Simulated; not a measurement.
# NbRu (Pm-3m): relaxation of cell and atoms with RPBE

Aim: the relaxation of cell and atoms of NbRu with RPBE.

Everything below comes from runs of the program. Logs are shortened: lines on timing, memory, paths and dates and some standing lists are left out, and cuts for length are marked.

## Step 1: Starting point

It takes space group Pm-3m (No. 221, cubic). The conventional cell has a = 3.184 Å, b = 3.184 Å, c = 3.184 Å, α = 90.00°, β = 90.00°, γ = 90.00°. Ru (site symmetry m-3m) has 8 Nb at 2.76 Å as nearest neighbours. Nb (site symmetry m-3m) is surrounded by 8 Ru at 2.76 Å.

## Step 2: Relaxation of cell and atoms, RPBE

Input file input.yaml:

```yaml
crystal:
  lattice:
    - [3.184, 0.0, 0.0]
    - [0.0, 3.184, 0.0]
    - [0.0, 0.0, 3.184]
  atoms:
    - { symbol: Ru, position: [0.5, 0.5, 0.5] }
    - { symbol: Nb, position: [0.0, 0.0, 0.0] }
hamiltonian:
  xc: rpbe
  pseudopotentials: { kind: paw }
kpoints:
  mp_grid: { grid: [8, 8, 8] }
scf:
  occupations: { method: fermi_dirac, width: 0.05 }
output:
  forces: true
  stress: true
  eigenvalues: true
relax:
  f_tol: 0.01
  max_steps: 40
  cell: { stress_tol: 0.05 }
```

Potentials or basis: built-in PAW.

Launch:

```console
> dft run input.yaml --threads 2 --pin off --max-ram 5632MiB --backend cpu --events-out ev --progress --plain --runs-dir out
```

What it wrote:

```text
Warning: RAYON_NUM_THREADS=2 ignored (pool sized by the plan → 2); use --threads N
Engine: dft, x86_64-unknown-linux-gnu
Pseudopotentials: kind: paw
Pseudopotential: Ru, paw, valence charge 16, recommended cutoff 420 eV (normal), Ru.paw
Pseudopotential: Nb, paw, valence charge 13, recommended cutoff 420 eV (normal), Nb.paw
Functional definition: RPBE
  parameter kappa = 0.804
  parameter beta = 0.06672455060314922
  exchange = rpbe_x(kappa = kappa, mu = beta*pi^2/3)
  correlation = pbe_c(beta = beta)
Crystal: 2 atoms, lattice volume = 32.279 Å³
Basis set: ecut = 420 eV, 619 PW (Γ), exchange–correlation on 48×48×48 points (8 copies of the dense FFT grid, shifted against one another)
Bands: 19, of which v1, the nominal top of the filled ones, is band 15 counted from 1 (14 counted from 0)
Symmetry: 48 space group operations
Space group: Pm-3m (ITA 221), of the structure as read, at distance tolerance 3.2e-5 Å
k-points: 35 of 512
Non-local potential: Ru, projectors of the file, l = 0: 3, l = 1: 2, l = 2: 2, l = 3: 1
Non-local potential: Nb, projectors of the file, l = 0: 3, l = 1: 2, l = 2: 2, l = 3: 1
PAW form: soft (Blöchl's): semilocal exchange-correlation on the pseudo side does not see the compensation charge
PAW frozen core: Ru, regenerated for the run's functional, and the local potential with it (the file was generated under x = pbe(κ = 0.804, μ = 0.2195149727645171), c = pbe(β = 0.06672455060314922))
PAW frozen core: Nb, regenerated for the run's functional, and the local potential with it (the file was generated under x = pbe(κ = 0.804, μ = 0.2195149727645171), c = pbe(β = 0.06672455060314922))
PAW one-centre angular grid: Ru, 590 points (default); XC on 64 Gauss nodes
PAW one-centre angular grid: Nb, 590 points (default); XC on 64 Gauss nodes
Initial density: superposition of atomic densities (neutral atoms: chi_scale 0, normalization atom), corrected by the library's trained network
Initial wavefunctions: pseudopotential atomic-orbital guess
Functional: x = rpbe, c = pbe(β = 0.06672455060314922)
SCF iter   1: F=—  HF=-10445.503185 eV  |F-HF|=—  |Δ(HF+E_count)|=         —  Δρ=6.48e-3  dr2=2.05e-2  ethr=1.77e-3  ⟨swp⟩=5.0  Hψ=2777  notcnv=0
preconditioner: auto → none  [metal: Δε(μ)=0.006 eV  Ē_g=4.934 eV  σ=0.050 eV  W_gap=0.03  n_scr=6 (ndim 8)  ℏωp=23.6 eV  f_vac=0.000  D(μ)=4.08/eV (n_scr^D=56)  sad-step TF]
SCF iter   2: F=—  HF=-10445.503734 eV  |F-HF|=—  |Δ(HF+E_count)|=   5.49e-4  Δρ=4.59e-3  dr2=1.18e-2  ethr=7.06e-5  ⟨swp⟩=1.7  Hψ=984  notcnv=0
SCF iter   3: F=—  HF=-10445.503012 eV  |F-HF|=—  |Δ(HF+E_count)|=   7.22e-4  Δρ=9.00e-4  dr2=2.23e-4  ethr=4.08e-5  ⟨swp⟩=1.0  Hψ=666  notcnv=0
SCF iter   4: F=—  HF=-10445.503011 eV  |F-HF|=—  |Δ(HF+E_count)|=   1.06e-6  Δρ=1.94e-4  dr2=6.03e-6  ethr=7.69e-7  ⟨swp⟩=1.9  Hψ=866  notcnv=0
SCF iter   5: F=—  HF=-10445.503009 eV  |F-HF|=—  |Δ(HF+E_count)|=   1.82e-6  Δρ=3.71e-5  dr2=3.35e-7  ethr=2.08e-8  ⟨swp⟩=2.0  Hψ=1147  notcnv=0
SCF iter   6: F=-10445.503009 eV  HF=-10445.503009 eV  |F-HF|=1.94e-9  |Δ(HF+E_count)|=   8.83e-8  Δρ=6.32e-6  dr2=5.93e-9  ethr=3.45e-10  ⟨swp⟩=4.9  Hψ=2841  notcnv=0
SCF 1 converged in 6 iterations: F = -10445.503009 eV  dr2 = 5.93e-9
relax step   1: F+E_penalty+E_count = -10445.50300866 eV  Δ(F+E_penalty+E_count) = +0.000e0 eV  max|allowed force component| = 1.946e-29 eV/Å  Δτ_max = 0.0000 Å  P = +1.381 GPa  Ω = 32.279 Å³  (6 SCF iters, dr2 threshold 1.00e-7 eV, accepted)
Crystal: 2 atoms, lattice volume = 32.883 Å³
Initial density: handed on by an earlier stage of this run
Initial wavefunctions: those handed on with the density
iter 1 solved again at ethr=4.47e-5 eV; its pass at ethr=3.10e-3 eV (dr2=1.30e-2 eV) is discarded
SCF iter   1: F=—  HF=-10445.501308 eV  |F-HF|=—  |Δ(HF+E_count)|=         —  Δρ=4.86e-3  dr2=1.37e-2  ethr=4.47e-5  ⟨swp⟩=1.3  Hψ=3594  notcnv=0
preconditioner: auto → none  [metal: Δε(μ)=0.004 eV  Ē_g=4.822 eV  σ=0.050 eV  W_gap=0.02  n_scr=6 (ndim 8)  ℏωp=23.3 eV  f_vac=0.000  D(μ)=4.15/eV (n_scr^D=56)]
SCF iter   2: F=—  HF=-10445.500419 eV  |F-HF|=—  |Δ(HF+E_count)|=   8.89e-4  Δρ=1.73e-3  dr2=1.93e-3  ethr=4.47e-5  ⟨swp⟩=1.0  Hψ=665  notcnv=0
SCF iter   3: F=—  HF=-10445.500266 eV  |F-HF|=—  |Δ(HF+E_count)|=   1.53e-4  Δρ=3.67e-4  dr2=6.14e-5  ethr=6.65e-6  ⟨swp⟩=1.1  Hψ=667  notcnv=0
SCF iter   4: F=—  HF=-10445.500259 eV  |F-HF|=—  |Δ(HF+E_count)|=   7.28e-6  Δρ=8.87e-5  dr2=8.61e-7  ethr=2.12e-7  ⟨swp⟩=1.5  Hψ=690  notcnv=0
iter 5 did not close the SCF: its close was put off for the readings that it lacked (scf_convergence_deferred on its scf_iter line)
SCF iter   5: F=-10445.500259 eV  HF=-10445.500259 eV  |F-HF|=2.33e-9  |Δ(HF+E_count)|=   1.01e-7  Δρ=7.80e-6  dr2=7.72e-9  ethr=2.97e-9  ⟨swp⟩=2.2  Hψ=1048  notcnv=0
SCF iter   6: F=-10445.500259 eV  HF=-10445.500259 eV  |F-HF|=2.26e-10  |Δ(HF+E_count)|=   4.81e-9  Δρ=1.16e-6  dr2=4.03e-10  ethr=2.66e-11  ⟨swp⟩=1.7  Hψ=2056  notcnv=0
SCF 2 converged in 6 iterations: F = -10445.500259 eV  dr2 = 4.03e-10
relax step   2: F+E_penalty+E_count = -10445.50025915 eV  Δ(F+E_penalty+E_count) = +2.750e-3 eV  max|allowed force component| = 3.155e-30 eV/Å  Δτ_max = 0.0000 Å  P = -2.649 GPa  Ω = 32.883 Å³  energy of the carried Pulay correction = -2.324e-4 eV  (6 SCF iters, dr2 threshold 2.00e-7 eV, rejected (line search))
Crystal: 2 atoms, lattice volume = 32.483 Å³
iter 1 solved again at ethr=2.00e-5 eV; its pass at ethr=3.10e-3 eV (dr2=5.79e-3 eV) is discarded
SCF iter   1: F=—  HF=-10445.504217 eV  |F-HF|=—  |Δ(HF+E_count)|=         —  Δρ=3.15e-3  dr2=5.65e-3  ethr=2.00e-5  ⟨swp⟩=2.0  Hψ=3054  notcnv=0
preconditioner: auto → none  [metal: Δε(μ)=0.018 eV  Ē_g=4.872 eV  σ=0.050 eV  W_gap=0.09  n_scr=6 (ndim 8)  ℏωp=23.5 eV  f_vac=0.000  D(μ)=4.02/eV (n_scr^D=56)]
SCF iter   2: F=—  HF=-10445.503856 eV  |F-HF|=—  |Δ(HF+E_count)|=   3.61e-4  Δρ=1.13e-3  dr2=8.05e-4  ethr=1.95e-5  ⟨swp⟩=1.0  Hψ=665  notcnv=0
SCF iter   3: F=—  HF=-10445.503792 eV  |F-HF|=—  |Δ(HF+E_count)|=   6.42e-5  Δρ=2.28e-4  dr2=2.27e-5  ethr=2.78e-6  ⟨swp⟩=1.0  Hψ=666  notcnv=0
SCF iter   4: F=—  HF=-10445.503787 eV  |F-HF|=—  |Δ(HF+E_count)|=   5.14e-6  Δρ=5.31e-5  dr2=3.49e-7  ethr=7.84e-8  ⟨swp⟩=1.2  Hψ=678  notcnv=0
SCF iter   5: F=—  HF=-10445.503788 eV  |F-HF|=—  |Δ(HF+E_count)|=   1.07e-6  Δρ=5.88e-6  dr2=5.60e-9  ethr=1.20e-9  ⟨swp⟩=2.1  Hψ=1126  notcnv=0
SCF iter   6: F=—  HF=-10445.503788 eV  |F-HF|=—  |Δ(HF+E_count)|=   1.61e-9  Δρ=8.17e-7  dr2=2.49e-10  ethr=1.93e-11  ⟨swp⟩=2.2  Hψ=1034  notcnv=0
SCF iter   7: F=-10445.503788 eV  HF=-10445.503788 eV  |F-HF|=3.64e-12  |Δ(HF+E_count)|=    0.00e0  Δρ=1.26e-7  dr2=4.76e-12  ethr=1.00e-12  ⟨swp⟩=5.1  Hψ=2871  notcnv=0
SCF 3 converged in 7 iterations: F = -10445.503788 eV  dr2 = 4.76e-12
relax step   3: F+E_penalty+E_count = -10445.50378806 eV  Δ(F+E_penalty+E_count) = -7.794e-4 eV  max|allowed force component| = 3.234e-29 eV/Å  Δτ_max = 0.0000 Å  P = -0.028 GPa  Ω = 32.483 Å³  energy of the carried Pulay correction = -7.912e-5 eV  (7 SCF iters, accepted)
Initial wavefunctions: pseudopotential atomic-orbital guess (no wavefunctions were taken with the density)
iter 1 solved again at ethr=2.32e-8 eV; its pass at ethr=3.10e-3 eV (dr2=6.74e-6 eV) is discarded
SCF iter   1: F=—  HF=-10445.503875 eV  |F-HF|=—  |Δ(HF+E_count)|=         —  Δρ=1.87e-5  dr2=1.90e-8  ethr=2.32e-8  ⟨swp⟩=3.0  Hψ=4801  notcnv=0
preconditioner: auto → none  [metal: Δε(μ)=0.009 eV  Ē_g=4.876 eV  σ=0.050 eV  W_gap=0.05  n_scr=6 (ndim 8)  ℏωp=23.5 eV  f_vac=0.000  D(μ)=4.07/eV (n_scr^D=56)]
SCF iter   2: F=—  HF=-10445.503872 eV  |F-HF|=—  |Δ(HF+E_count)|=   3.34e-6  Δρ=8.79e-6  dr2=3.55e-9  ethr=6.54e-11  ⟨swp⟩=2.0  Hψ=1176  notcnv=0
SCF iter   3: F=—  HF=-10445.503872 eV  |F-HF|=—  |Δ(HF+E_count)|=   2.83e-9  Δρ=1.55e-6  dr2=3.75e-10  ethr=1.22e-11  ⟨swp⟩=2.4  Hψ=1069  notcnv=0
SCF iter   4: F=—  HF=-10445.503872 eV  |F-HF|=—  |Δ(HF+E_count)|=  1.04e-10  Δρ=4.13e-7  dr2=3.55e-11  ethr=1.29e-12  ⟨swp⟩=2.3  Hψ=1187  notcnv=0
iter 5 did not close the SCF: its close was put off for the readings that it lacked (scf_convergence_deferred on its scf_iter line)
SCF iter   5: F=-10445.503872 eV  HF=-10445.503872 eV  |F-HF|=1.82e-12  |Δ(HF+E_count)|=  1.27e-11  Δρ=2.94e-8  dr2=1.19e-13  ethr=1.00e-12  ⟨swp⟩=1.0  Hψ=665  notcnv=0
iter 6 did not close the SCF: its close was put off for the readings that it lacked (scf_convergence_deferred on its scf_iter line)
SCF iter   6: F=-10445.503872 eV  HF=-10445.503872 eV  |F-HF|=0.00e0  |Δ(HF+E_count)|=  1.82e-12  Δρ=5.48e-9  dr2=4.18e-15  ethr=1.00e-12  ⟨swp⟩=1.0  Hψ=665  notcnv=0
iter 7 did not close the SCF: its close was put off for the readings that it lacked (scf_convergence_deferred on its scf_iter line)
SCF iter   7: F=-10445.503872 eV  HF=-10445.503872 eV  |F-HF|=1.82e-12  |Δ(HF+E_count)|=  1.82e-12  Δρ=1.63e-9  dr2=1.15e-15  ethr=1.00e-12  ⟨swp⟩=1.0  Hψ=665  notcnv=0
iter 8 did not close the SCF: its close was put off for the readings that it lacked (scf_convergence_deferred on its scf_iter line)
SCF iter   8: F=-10445.503872 eV  HF=-10445.503872 eV  |F-HF|=0.00e0  |Δ(HF+E_count)|=  1.82e-12  Δρ=6.45e-10  dr2=1.03e-16  ethr=1.00e-12  ⟨swp⟩=1.0  Hψ=665  notcnv=0
SCF iter   9: F=-10445.503872 eV  HF=-10445.503872 eV  |F-HF|=0.00e0  |Δ(HF+E_count)|=    0.00e0  Δρ=9.50e-11  dr2=1.81e-18  ethr=1.00e-12  ⟨swp⟩=2.0  Hψ=1509  notcnv=0
SCF 4 converged in 9 iterations: F = -10445.503872 eV  dr2 = 1.81e-18
relax step   4: F+E_penalty+E_count = -10445.50387164 eV  Δ(F+E_penalty+E_count) = -8.359e-5 eV  max|allowed force component| = 3.340e-29 eV/Å  Δτ_max = 0.0000 Å  P = -0.031 GPa  Ω = 32.483 Å³  stress off target by 3.06e-2 GPa  SCF on the basis re-selected at this cell (its energy is not comparable with the rows above)  (9 SCF iters)
basis re-selected at this cell: Δ(F+E_penalty+E_count) = -8.359e-5 eV, ΔP = -0.003 GPa vs the last step (what re-selecting the basis moved, of the pressure what is left beyond the Pulay correction that the steps carried, after the strain that the cell walked since its last selection, with what the two solves' SCF thresholds leave and, on support functions, any second-order correction that the steps lacked; it is no measure of the basis error at this ecutwfc). This SCF's stress stands 3.06e-2 GPa from its target on what of the cell is left free (relax.cell.stress_tol is 5.00e-2 GPa) and its largest allowed force component is 3.34e-29 eV/Å (relax.f_tol is 1.00e-2 eV/Å): within both
SCF converged after 9 iterations
Free energy (F): -10445.503872 eV
Harris-Foulkes:  -10445.503872 eV  (|F-HF|=0.00e0)
Internal energy: -10445.471640 eV  (E = F + TS)
E sigma→0 (E₀):  -10445.487756 eV
Entropy (-TS):   -0.032232 eV (-16.116 meV/atom)
Fermi energy:    20.448805 eV
--- Per-component energies (eV) ---
  E_band       = -154.602847
  E_kinetic    = 908.041125
  E_local      = -2108.053755  (includes V_loc(G=0)·N_el)
  E_nonlocal   = 460.193596
  E_hartree    = 682.459118
  E_xc         = -366.350300
  E_vxc        = -451.826569  (∫ρ·V_xc dr)
  E_paw        = -6547.797872  (= ΣΔE_a)
  E_vpaw       = -327.875312  (= ΣTr[D̂ρ^β])
  E_aug_tail   = -0.000166  (compensation charges beyond the density's cutoff)
  E_ewald      = -3473.777260
  E_core_change = -0.186125  (= ΣΔE_core)
  E_smearing   = -0.032232  (= −TS)
  E_closure    = 0.000000  (closes the sum)
  Σ components = -10445.503872   (vs F -10445.503872, Δ=0.00e0)
--- Forces (eV/Å), atoms counted from 1 ---
  atom   1  Ru     0.00000000    -0.00000000     0.00000000
  atom   2  Nb    -0.00000000    -0.00000000    -0.00000000
  max |Σ_I F_I| component: 6.78e-29 eV/Å
--- Stress (GPa, compression-positive) ---
       -0.030563       0.000000       0.000000
        0.000000      -0.030563       0.000000
        0.000000       0.000000      -0.030563
  P = ⅓ Tr σ = -0.0306 GPa (-0.306 kbar)
--- Band table (eV; the first three rows and the last of 35) ---
  k-point 0: bands = ["-52.6290", "-35.1904", "-22.6033", "-22.6033", "-22.6033", "-11.0693", "-11.0693", "-11.0693", "12.9589", "14.8681", "14.8681", "18.1970", "18.1970", "18.1970", "21.2554", "21.2554", "23.7455", "23.7455", "23.7455"]
  k-point 1: bands = ["-52.6280", "-35.1870", "-22.6155", "-22.6013", "-22.6013", "-11.1258", "-11.0683", "-11.0683", "13.2829", "15.0313", "15.1235", "18.1756", "18.1756", "18.3053", "20.9021", "21.3844", "22.9755", "22.9755", "23.5343"]
  k-point 2: bands = ["-52.6256", "-35.1787", "-22.6449", "-22.5964", "-22.5964", "-11.2601", "-11.0661", "-11.0661", "14.1719", "15.5068", "15.7604", "18.1577", "18.1577", "18.6018", "19.9971", "21.6624", "21.6624", "21.6685", "22.9982"]
  k-point 34: bands = ["-52.6098", "-35.1060", "-22.6783", "-22.6783", "-22.6783", "-11.3712", "-11.3712", "-11.3712", "17.0428", "17.0428", "17.0428", "17.6141", "17.6141", "17.6141", "20.2705", "20.2705", "23.7205", "23.7205", "27.4657"]
--- Relaxed structure (3 steps of the walk, 2 accepted, 1 SCFs on fresh bases) ---
  F+E_penalty+E_count = -10445.50387164 eV   max|allowed force component| = 3.340e-29 eV/Å   (the final SCF, on the basis selected at the relaxed cell)
  cell:  # Å, volume = 32.4834 Å³
    - [3.190710051334346, -1.6049416203226964e-34, -6.419766481290786e-35]
    - [3.209883240645393e-35, 3.190710051334346, 0.0]
    - [6.419766481290786e-35, 0.0, 3.190710051334346]
  atoms:
    - { symbol: Ru, position: [0.49999999999999994, 0.49999999999999994, 0.49999999999999994] }
    - { symbol: Nb, position: [-3.6102470053908643e-47, -1.1461101604415441e-48, 1.1461101604415441e-48] }
```

Wall time 2.4 s (2 threads of Intel Xeon 6975P-C (Granite Rapids), shared host); peak memory 0.38 GiB.

What came out:

```yaml
Free_energy: -10445.5039 eV
Relaxed_volume: 16.24 Å³/atom
Relaxed_cell: a = 3.191 Å, b = 3.191 Å, c = 3.191 Å, α = 90.00°, β = 90.00°, γ = 90.00°
Space_group_after_relaxing_to_0.05_Å: Pm-3m (No. 221)
Energy_gained_by_relaxing: 0.4 meV/atom
Ionic_steps: 3
Pressure_after_relaxing: 0.0 GPa
Band_gap_on_the_k_mesh: none (metal or under the smearing width)
```

The path:
```tsv
step	energy change (eV)	largest force (eV/Å)	volume (Å³)
1	0.0000	0.0000	32.28
2	-0.0008	0.0000	32.48
3	-0.0009	0.0000	32.48
```

Final structure:
```
Ru Nb
1.0
     3.19071    0.00000    0.00000
     0.00000    3.19071    0.00000
     0.00000    0.00000    3.19071
Ru Nb
1 1
Direct
  0.50000 0.50000 0.50000
  0.00000 0.00000 0.00000
```

Levels at points of the mesh, in eV from the Fermi level:
| k point | band 10 | band 11 | band 12 | band 13 | band 14 | band 15 | band 16 | band 17 | band 18 | band 19 |
| --- | --- | --- | --- | --- | --- | --- | --- | --- | --- | --- |
| (0.00, 0.00, 0.00) | -5.58 | -5.58 | -2.25 | -2.25 | -2.25 | 0.81 | 0.81 | 3.30 | 3.30 | 3.30 |
| (0.00, 0.00, -0.50) | -4.05 | -3.66 | -2.29 | -2.17 | -2.17 | -1.28 | -0.25 | -0.25 | 0.98 | 1.66 |
| (0.00, -0.50, -0.50) | -5.45 | -3.87 | -3.87 | -0.25 | 0.09 | 1.02 | 1.02 | 1.29 | 3.13 | 3.65 |
| (-0.50, -0.50, -0.50) | -3.41 | -3.41 | -2.83 | -2.83 | -2.83 | -0.18 | -0.18 | 3.27 | 3.27 | 7.02 |

Caveat: the plane-wave basis is chosen anew once the cell has moved, so the energies of steps on either side of that aren't comparable; the PAW data sets come from PBE, with cores solved anew for the run's functional, which leaves a small shift of forces and pressure. Zero-point motion and thermal expansion aren't in these numbers.
